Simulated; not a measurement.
The cell is a 3-atom cell of Na2Se started from a crystallographic database; cell and atoms were relaxed with r2SCAN. Space group Fm-3m (No. 225), cubic; conventional cell a = 6.782 Å, 25.99 Å³ an atom. Na is surrounded by 4 Se at 2.94 Å; Se is surrounded by 8 Na at 2.94 Å.

```
Na Se
1.0
     0.00000    3.39099    3.39099
     3.39099    0.00000    3.39099
     3.39099    3.39099    0.00000
Na Se
2 1
Direct
  0.25000 0.25000 0.25000
  0.75000 0.75000 0.75000
  0.00000 0.00000 0.00000
```

4 runs of the program on this cell differ in the functional (and in the settings that go with it). Levels are in eV from each run's valence top; v1 is the last filled band, c1 the first empty one.

Run A, mean stress +0.2 GPa (compression positive):
```tsv
point	v5	v3	v1	c1	c2	c3
Γ	-24.82	0.00	0.00	3.00	8.13	8.13
X	-24.81	-1.69	-0.57	4.34	6.37	9.56
U	-24.81	-1.42	-0.44	5.07	6.99	8.76
L	-24.84	-1.87	-0.18	5.19	7.35	7.58
```

Run B, mean stress +0.7 GPa (compression positive):
```tsv
point	v5	v3	v1	c1	c2	c3
Γ	-22.49	0.00	0.00	2.09	7.08	7.08
X	-22.48	-1.58	-0.52	3.50	5.35	8.30
U	-22.48	-1.33	-0.41	4.20	5.94	7.58
L	-22.51	-1.75	-0.16	4.19	6.35	6.59
```

Run C, mean stress 0.0 GPa (compression positive):
```tsv
point	v5	v3	v1	c1	c2	c3
Γ	-23.23	0.00	0.00	2.67	7.74	7.74
X	-23.22	-1.54	-0.52	3.87	6.07	9.15
U	-23.22	-1.30	-0.40	4.60	6.63	8.37
L	-23.25	-1.72	-0.16	4.88	6.82	7.13
```

Run D, mean stress +0.2 GPa (compression positive):
```tsv
point	v5	v3	v1	c1	c2	c3
Γ	-24.93	0.00	0.00	3.70	8.91	8.91
X	-24.92	-1.74	-0.59	5.04	7.14	10.36
U	-24.92	-1.46	-0.46	5.79	7.77	9.56
L	-24.94	-1.93	-0.18	5.94	8.09	8.34
```

Question: Match the runs to PBE, r2SCAN, HSE06, DDH-PBE0.

Answer: A is HSE06, B is PBE, C is r2SCAN, D is DDH-PBE0. In order of the gap: PBE 2.09, r2SCAN 2.67, HSE06 3.00, DDH-PBE0 3.70 eV.

The values are computed, spin-unpolarised, and not measurements.

Spin-orbit coupling is left out.

The stress of a hybrid is loosely converged in these runs.

The meshes of the hybrids are coarse, so their gaps aren't converged to the digits shown.

Time and hardware: 7 timed runs behind this (inputs of 3 atoms) took 3.8 to 76 s of wall time each (median 14 s), on 2 threads (processor not recorded). Among them: PBE band structure, 3.8 s; r2SCAN single point, 5.7 s; PBE relaxation, 5.8 s; r2SCAN relaxation, 14 s; HSE06 single point, 53 s. Launch command: `dft run input.yaml --threads 2 --pin off --max-ram 2211MiB --backend cpu --events-out ev --progress --plain --runs-dir out`. Each time covers all that its run computed. The program was a development build.
